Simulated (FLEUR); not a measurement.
# BaO (Fm-3m) in FLEUR: further runs

The runs below take BaO through band structure, with PBEsol, LDA.

All numbers are computed with FLEUR MaX-R8.1 (later development tree); they aren't measurements. Logs are shortened: lines on timing, memory, paths and dates and some standing lists are left out, and cuts for length are marked.

## (1) Starting point

Symmetry: Fm-3m, No. 225, cubic system. Conventional cell: a = 5.500 Å, b = 5.500 Å, c = 5.500 Å, α = 90.00°, β = 90.00°, γ = 90.00°. Ba (site symmetry m-3m) has 6 O at 2.75 Å as nearest neighbours. Around O (site symmetry m-3m) lie 6 Ba at 2.75 Å.

## (2) Band structure, PBEsol

Input file inp.xml:

```xml
<?xml version="1.0" encoding="UTF-8" standalone="no"?>
<fleurInput fleurInputVersion="0.39">
   <comment>
      BaO                                                                                                 
   </comment>
   <calculationSetup>
      <cutoffs Kmax="4.1" Gmax="12.7" GmaxXC="12.7" numbands="0"/>
      <scfLoop itmax="60" minDistance="0.00001" maxIterBroyd="15" imix="Anderson" alpha="0.05" precondParam="0.0" spinf="2.0" sdNocoIR="T"/>
      <coreElectrons ctail="T" frcor="F" kcrel="0" coretail_lmax="0"/>
      <xcFunctional name="PBEs" relativisticCorrections="F"/>
      <magnetism jspins="1"/>
      <soc l_soc="F" theta="0.0" phi="0.0" spav="F"/>
      <expertModes spex="0" secvar="F"/>
      <geometryOptimization l_f="F" forcealpha="1.0" forcemix="BFGS" epsdisp="0.00001" epsforce="0.00001"/>
      <ldaU l_linMix="F" mixParam="0.05" spinf="1.0"/>
   </calculationSetup>
   <cell>
      <bzIntegration valenceElectrons="26.0" mode="hist" fermiSmearingEnergy="0.00183747">
         <kPointListSelection listName="default-1"/>
         <!-- k-points included here -->
         <xi:include xmlns:xi="http://www.w3.org/2001/XInclude" href="kpts.xml"> </xi:include>
      </bzIntegration>
      <!-- symmetry operations included here -->
      <xi:include xmlns:xi="http://www.w3.org/2001/XInclude" href="sym.xml"> </xi:include>
      <bulkLattice scale="1.0">
         <bravaisMatrix>
[... 30 lines left out ...]
         </electronConfig>
         <energyParameters s="2" p="2" d="3" f="4"/>
         <lo type="SCLO" l="0" n="2" eDeriv="2"/>
         <lo type="SCLO" l="1" n="2" eDeriv="2"/>
         <lo type="SCLO" l="2" n="3" eDeriv="2"/>
      </species>
   </atomSpecies>
   <atomGroups>
      <atomGroup species="Barium (Ba)">
         <relPos label="                   1">.0000000000 .0000000000 .0000000000</relPos>
         <force calculate="T" relaxXYZ="TTT"/>
      </atomGroup>
      <atomGroup species="Oxygen (O)">
         <relPos label="                   2">1.000/2.000 1.000/2.000 1.000/2.000</relPos>
         <force calculate="T" relaxXYZ="TTT"/>
      </atomGroup>
   </atomGroups>
   <output dos="F" band="F" slice="F">
      <checks vchk="F" cdinf="F"/>
      <bandDOS minEnergy="-.5*Htr" maxEnergy="0.5*Htr" sigma="0.015" storeEVData="T"/>
      <vacuumDOS vacdos="F" integ="F" star="F" nstars="0" locx1="0.0" locy1="0.0" locx2="0.0" locy2="0.0" nstm="0" tworkf="0.0"/>
      <unfoldingBand unfoldBand="F" supercellX="1" supercellY="1" supercellZ="1"/>
      <plotting iplot="0" polar="F">
         <plot TwoD="T" vec1="  1.0  0.0  0.0" vec2="  0.0  1.0  0.0" vec3="  0.0  0.0  1.0" zero="  0.0  0.0  0.0" file="plot"/>
      </plotting>
      <chargeDensitySlicing numkpt="0" minEigenval="0.0" maxEigenval="0.0" nnne="0" pallst="F"/>
      <specialOutput eonly="F"/>
      <moessbauerParams electricFieldGradient="T" isomerShift="T" coreHyperfine="T" valenceHyperfine="T"/>
      <magneticCircularDichroism mcd="F" energyLo="-10.0" energyUp="0.0"/>
   </output>
  <!-- We include the file relax.xml here to enable relaxations (see documentation) -->
  <xi:include xmlns:xi="http://www.w3.org/2001/XInclude" href="relax.xml"> <xi:fallback/> </xi:include>
</fleurInput>
```

Input file crystal.txt:

```
BaO
&input cartesian=F /
0.0000000000  2.7500000000  2.7500000000
2.7500000000  0.0000000000  2.7500000000
2.7500000000  2.7500000000  0.0000000000
1.8897261246
1.0 1.0 1.0

2
56 0.0000000000  0.0000000000  0.0000000000
8 0.5000000000  0.5000000000  0.5000000000

&kpt div1=8 div2=8 div3=8 gamma=T /
```

Input file inp.xml (bands):

```
<?xml version="1.0" encoding="UTF-8" standalone="no"?>
<fleurInput fleurInputVersion="0.39">
   <comment>
      BaO                                                                                                 
   </comment>
   <calculationSetup>
      <cutoffs Kmax="4.1" Gmax="12.7" GmaxXC="12.7" numbands="0"/>
      <scfLoop itmax="60" minDistance="0.00001" maxIterBroyd="15" imix="Anderson" alpha="0.05" precondParam="0.0" spinf="2.0" sdNocoIR="T"/>
      <coreElectrons ctail="T" frcor="F" kcrel="0" coretail_lmax="0"/>
      <xcFunctional name="PBEs" relativisticCorrections="F"/>
      <magnetism jspins="1"/>
      <soc l_soc="F" theta="0.0" phi="0.0" spav="F"/>
      <expertModes spex="0" secvar="F"/>
      <geometryOptimization l_f="F" forcealpha="1.0" forcemix="BFGS" epsdisp="0.00001" epsforce="0.00001"/>
      <ldaU l_linMix="F" mixParam="0.05" spinf="1.0"/>
   </calculationSetup>
   <cell>
      <bzIntegration valenceElectrons="26.0" mode="hist" fermiSmearingEnergy="0.00183747">
         <kPointListSelection listName="path-1"/>
         <!-- k-points included here -->
         <xi:include xmlns:xi="http://www.w3.org/2001/XInclude" href="kpts.xml"> </xi:include>
      </bzIntegration>
      <!-- symmetry operations included here -->
      <xi:include xmlns:xi="http://www.w3.org/2001/XInclude" href="sym.xml"> </xi:include>
      <bulkLattice scale="1.0">
         <bravaisMatrix>
[... 28 lines left out ...]
            <stateOccupation state="(2p1/2)" spinUp="0.666667" spinDown="0.666667"/>
            <stateOccupation state="(2p3/2)" spinUp="1.333333" spinDown="1.333333"/>
         </electronConfig>
         <energyParameters s="2" p="2" d="3" f="4"/>
         <lo type="SCLO" l="0" n="2" eDeriv="2"/>
         <lo type="SCLO" l="1" n="2" eDeriv="2"/>
         <lo type="SCLO" l="2" n="3" eDeriv="2"/>
      </species>
   </atomSpecies>
   <atomGroups>
      <atomGroup species="Barium (Ba)">
         <relPos label="                   1">.0000000000 .0000000000 .0000000000</relPos>
         <force calculate="T" relaxXYZ="TTT"/>
      </atomGroup>
      <atomGroup species="Oxygen (O)">
         <relPos label="                   2">1.000/2.000 1.000/2.000 1.000/2.000</relPos>
         <force calculate="T" relaxXYZ="TTT"/>
      </atomGroup>
   </atomGroups>
   <output dos="F" band="T" slice="F">
      <checks vchk="F" cdinf="F"/>
      <bandDOS minEnergy="-.5*Htr" maxEnergy="0.5*Htr" sigma="0.015" storeEVData="T"/>
      <vacuumDOS vacdos="F" integ="F" star="F" nstars="0" locx1="0.0" locy1="0.0" locx2="0.0" locy2="0.0" nstm="0" tworkf="0.0"/>
      <unfoldingBand unfoldBand="F" supercellX="1" supercellY="1" supercellZ="1"/>
      <plotting iplot="0" polar="F">
         <plot TwoD="T" vec1="  1.0  0.0  0.0" vec2="  0.0  1.0  0.0" vec3="  0.0  0.0  1.0" zero="  0.0  0.0  0.0" file="plot"/>
      </plotting>
      <chargeDensitySlicing numkpt="0" minEigenval="0.0" maxEigenval="0.0" nnne="0" pallst="F"/>
      <specialOutput eonly="F"/>
      <moessbauerParams electricFieldGradient="T" isomerShift="T" coreHyperfine="T" valenceHyperfine="T"/>
      <magneticCircularDichroism mcd="F" energyLo="-10.0" energyUp="0.0"/>
   </output>
  <!-- We include the file relax.xml here to enable relaxations (see documentation) -->
  <xi:include xmlns:xi="http://www.w3.org/2001/XInclude" href="relax.xml"> <xi:fallback/> </xi:include>
</fleurInput>
```

Potentials or basis: all-electron, FLAPW.

Launch:

```bash
$ inpgen -f crystal.txt -profile fastHighL
$ # inp.xml edited to the form shown
$ fleur_MPI
$ fleur_MPI   # second run, on inp.xml (bands)
```

Output:

```text
Welcome to FLEUR        (www.flapw.de)
      MaX-Release 8.1          (www.max-centre.eu)

 ========== k-point set info ==========
 Selected k-point list: default-1
 k-point list type: mesh
 8 x 8 x 8
 Number of k points: 29

 ------------Calculation Setup---------------------------
 Number of MPI-tasks      :            1
 Number of PE/node        :            1
 Number of OMP-threads    :            1
 Most efficient MPI parallelization for:
           1          29
 Additional eigenvalue parallelization possible
 Number of basis functions:          418
 Approximate size of matrices (H+S) per k-point:         0.003 GB
 --------------------------------------------------------
 Iteration:     1   Distance:      19.76848707 me/bohr^3
 Iteration:     2   Distance:      16.16700937 me/bohr^3
 Iteration:     3   Distance:       5.58622185 me/bohr^3
 Iteration:     4   Distance:       9.48422022 me/bohr^3
 Iteration:     5   Distance:       1.37221579 me/bohr^3
 Iteration:     6   Distance:       1.07726143 me/bohr^3
 Iteration:     7   Distance:       0.20371009 me/bohr^3
 Iteration:     8   Distance:       0.13159591 me/bohr^3
 Iteration:     9   Distance:       0.01810113 me/bohr^3
 Iteration:    10   Distance:       0.02495215 me/bohr^3
 Iteration:    11   Distance:       0.00262747 me/bohr^3
 Iteration:    12   Distance:       0.00185140 me/bohr^3
 Iteration:    13   Distance:       0.00213500 me/bohr^3
 Iteration:    14   Distance:       0.00004833 me/bohr^3
 Iteration:    15   Distance:       0.00000925 me/bohr^3

 ********************************************************************
 Run finished successfully
 Stop message:
   all done
 ********************************************************************
```

output (bands):

```text
Welcome to FLEUR        (www.flapw.de)
      MaX-Release 8.1          (www.max-centre.eu)

 ========== k-point set info ==========
 Selected k-point list: path-1
 k-point list type: path
 Number of k points: 60

 ------------Calculation Setup---------------------------
 Number of MPI-tasks      :            1
 Number of PE/node        :            1
 Number of OMP-threads    :            1
 Most efficient MPI parallelization for:
           1           2           3           4           5           6          10          12          15          20          30          60
 Additional eigenvalue parallelization possible
 Number of basis functions:          419
 Approximate size of matrices (H+S) per k-point:         0.003 GB
 --------------------------------------------------------
 Fermi energy correction for insulators:
 No automatic correction of the Fermi energy has been performed.

 Note: Band structure data (together with different weights) is also stored in the banddos.hdf file.
       A convenient way of extracting and plotting the data from that file is by making use of the

 ********************************************************************
 Run finished successfully
 Stop message:
   Charge density postprocessing done.
 ********************************************************************
```

out.xml (last iteration):

```text
<iteration numberForCurrentRun="   15" overallNumber="   15">
         <energyParameters units="Htr">
            <atomicEP atomType="1" spin="1" branch="6s" branchLowest="-0.48" branchHighest="3.22" value="0.2875823828"/>
            <atomicEP atomType="1" spin="1" branch="5p" branchLowest="-6.05" branchHighest="0.23" value="-0.1111807426"/>
            <atomicEP atomType="1" spin="1" branch="4d" branchLowest="-27.48" branchHighest="-2.70" value="-2.6621246975"/>
            <atomicEP atomType="1" spin="1" branch="4f" branchLowest="-9.99" branchHighest="0.77" value="0.5495036539"/>
            <loAtomicEP atomType="1" spin="1" branch="5s" branchLowest="-8.35" branchHighest="-0.48" value="-0.6606463567"/>
            <heloAtomicEP atomType="1" spin="1" branch="6p" branchLowest="2.65" branchHighest="2.65" value="2.6489893136"/>
            <heloAtomicEP atomType="1" spin="1" branch="6p" branchLowest="2.65" branchHighest="2.65" value="2.6489893136"/>
            <heloAtomicEP atomType="1" spin="1" branch="5d" branchLowest="1.03" branchHighest="1.03" value="1.0263670133"/>
            <heloAtomicEP atomType="1" spin="1" branch="5d" branchLowest="1.03" branchHighest="1.03" value="1.0263670133"/>
            <loAtomicEP atomType="1" spin="1" branch="4f" branchLowest="-9.99" branchHighest="0.77" value="0.5491666158"/>
            <atomicEP atomType="2" spin="1" branch="2s" branchLowest="-18.16" branchHighest="-0.09" value="-0.2763410391"/>
            <atomicEP atomType="2" spin="1" branch="2p" branchLowest="-9.99" branchHighest="0.51" value="0.2385895244"/>
            <atomicEP atomType="2" spin="1" branch="3d" branchLowest="-9.99" branchHighest="2.92" value="0.6523191105"/>
            <atomicEP atomType="2" spin="1" branch="4f" branchLowest="-9.99" branchHighest="4.84" value="0.8140906577"/>
            <loAtomicEP atomType="2" spin="1" branch="2s" branchLowest="-18.16" branchHighest="-0.09" value="-0.2763410391"/>
            <loAtomicEP atomType="2" spin="1" branch="2p" branchLowest="-9.99" branchHighest="0.51" value="0.2382626066"/>
            <loAtomicEP atomType="2" spin="1" branch="3d" branchLowest="-9.99" branchHighest="2.92" value="0.6523195549"/>
         </energyParameters>
         <eigenvalues>
            <eigenvaluesAt spin="1" ikpt="1" k_x="0.00000000" k_y="0.00000000" k_z="0.00000000">
                      -2.7000230565       -2.7000230565       -2.7000230565       -2.6996027080       -2.6996027080
                      -0.6679411309       -0.2723586069       -0.0963783298       -0.0963783298       -0.0963783298
                       0.2594125355        0.2594125355        0.2594125355        0.4075229174        0.4507051509
                       0.4507051509        0.4507051509        0.5366781242        0.5366781242        0.5498316166
                       0.6663283837
            </eigenvaluesAt>
            <eigenvaluesAt spin="1" ikpt="2" k_x="0.00000000" k_y="0.00000000" k_z="0.12500000">
                      -2.7000228755       -2.7000226576       -2.7000226576       -2.6996023597       -2.6996023597
                      -0.6664606408       -0.2766212693       -0.0978792153       -0.0970848745       -0.0970848745
                       0.2474538167        0.2525334685        0.2525334685        0.4310375436        0.4425818316
                       0.4606429455        0.4606429455        0.5506663178        0.5506663178        0.5770907812
                       0.6628940955
            </eigenvaluesAt>
[... 39 lines left out ...]
         </coreStates>
         <coreStates atomType="     2" atomicNumber="  8" spin="1" kinEnergy="     58.0566116348" eigValSum="    -36.3172720309" lostElectrons=" 0.000000">
            <state n="1" l="0" j="0.5" energy="-18.1586360155" weight="1.0000000000"/>
         </coreStates>
         <allElectronCharges>
            <spinDependentCharge spin="1" total="64.0000000" interstitial="2.1756867" mtSpheres="61.8243133"/>
            <totalCharge value="63.9999999966"/>
         </allElectronCharges>
         <moessbauerParams unitsHFF="kG" unitsIS="e/bohr^3" unitsEFG="Htr/bohr^2">
            <coreIsomerShift atomType="1" isTotal="329583.99208">
               <shell n="1" l="0" isomerShift="284504.15744"/>
               <shell n="2" l="0" isomerShift="34956.12832"/>
               <shell n="2" l="1" isomerShift="1092.62575"/>
               <shell n="3" l="0" isomerShift="7123.79004"/>
               <shell n="3" l="1" isomerShift="243.33432"/>
               <shell n="4" l="0" isomerShift="1611.47859"/>
               <shell n="3" l="2" isomerShift="0.00006"/>
               <shell n="4" l="1" isomerShift="52.47758"/>
            </coreIsomerShift>
            <coreIsomerShift atomType="2" isTotal="303.30371">
               <shell n="1" l="0" isomerShift="303.30371"/>
            </coreIsomerShift>
            <isomerShift atomType="1" nucleusRadius="0.0001219" averageDensity="329860.50343"/>
            <isomerShift atomType="2" nucleusRadius="0.0000595" averageDensity="318.49812"/>
            <electricFieldGradient atomType="1" VXX="0.00000" VYY="0.00000" VZZ="0.00000" asymParam="0.00000">
            </electricFieldGradient>
            <electricFieldGradient atomType="2" VXX="0.00000" VYY="0.00000" VZZ="0.00000" asymParam="0.00000">
            </electricFieldGradient>
         </moessbauerParams>
         <totalEnergy                                    value="    -8211.3044129627" units="Htr">
            <sumOfEigenvalues                            value="    -5036.8941007365">
               <coreElectrons value="-5008.7692783905"/>
               <valenceElectrons value="-28.1248223461"/>
            </sumOfEigenvalues>
            <densityCoulombPotentialIntegral value="-13528.7537393749"/>
            <densityEffectivePotentialIntegral value="-13796.3111581457"/>
            <chargeDenXCDenIntegral value="-203.5023969812"/>
            <FockExchangeEnergyValence value="0.0000000000"/>
            <FockExchangeEnergyCore value="0.0000000000"/>
            <atomTypeDependentContributions atomType="1">
               <electronNucleiInteractionDifferentMTs value="9878.4821574666"/>
               <MadelungTerm value="-32.8327178134"/>
            </atomTypeDependentContributions>
            <atomTypeDependentContributions atomType="2">
               <electronNucleiInteractionDifferentMTs value="90.4408466882"/>
               <MadelungTerm value="-1.0864817351"/>
            </atomTypeDependentContributions>
            <tkbTimesEntropy value="0.0000000000"/>
            <freeEnergy value="-8211.3044129627"/>
            <extrapolationTo0K value="-8211.3044129627"/>
         </totalEnergy>
         <densityConvergence units="me/bohr^3">
            <chargeDensity spin="1" distance="0.0000092475"/>
         </densityConvergence>
      </iteration>
```

Run time: 41 s. Hardware: 1 thread of Arm Neoverse V1, shared host; peak memory 0.07 GiB.

Results:

```yaml
Free_energy: -223440.9760 eV
Band_gap_on_the_k_mesh: 1.86 eV, direct
Band_gap_along_the_path: 1.86 eV, direct
Valence_electrons_inside_the_program's_atomic_spheres: Ba 17.48; O 6.34 (radii Ba 2.66, O 2.16 bohr)
```

Levels at the corners of the path, in eV from the valence-band top:
```tsv
point	band 10	band 11	band 12	band 13	band 14	band 15	band 16	band 17
Γ	-10.21	-0.52	-0.52	-0.52	3.51	4.68	4.68	4.68
X	-10.85	-0.26	-0.26	0.00	1.86	6.06	8.37	9.06
W	-10.28	-1.47	-0.24	-0.24	4.44	4.44	6.96	9.35
K	-10.67	-1.03	-0.84	-0.16	3.28	6.34	7.12	8.21
Γ	-10.21	-0.52	-0.52	-0.52	3.51	4.68	4.68	4.68
L	-10.33	-2.12	-1.60	-1.60	4.91	7.26	7.26	7.29
U	-10.67	-1.03	-0.84	-0.16	3.28	6.34	7.12	8.21
W	-10.28	-1.47	-0.24	-0.24	4.44	4.44	6.96	9.35
L	-10.33	-2.12	-1.60	-1.60	4.91	7.26	7.26	7.29
K	-10.67	-1.03	-0.84	-0.16	3.28	6.34	7.12	8.21
U	-10.67	-1.03	-0.84	-0.16	3.28	6.34	7.12	8.21
X	-10.85	-0.26	-0.26	0.00	1.86	6.06	8.37	9.06
```

Core levels (eV from the Fermi level):
| atom | levels |
| --- | --- |
| 1 Ba | 1s1/2 -37204.4, 2s1/2 -5871.6, 2p1/2 -5531.0, 2p3/2 -5149.5, 3s1/2 -1232.6, 3p1/2 -1089.6, 3p3/2 -1015.9, 4s1/2 -234.9, 3d3/2 -764.9, 3d5/2 -749.2, 4p1/2 -182.9, 4p3/2 -167.5 |
| 2 O | 1s1/2 -501.7 |

Caveat: spin-orbit coupling is left out, which moves the levels of the heavy elements.

[end of part 1 of 2]
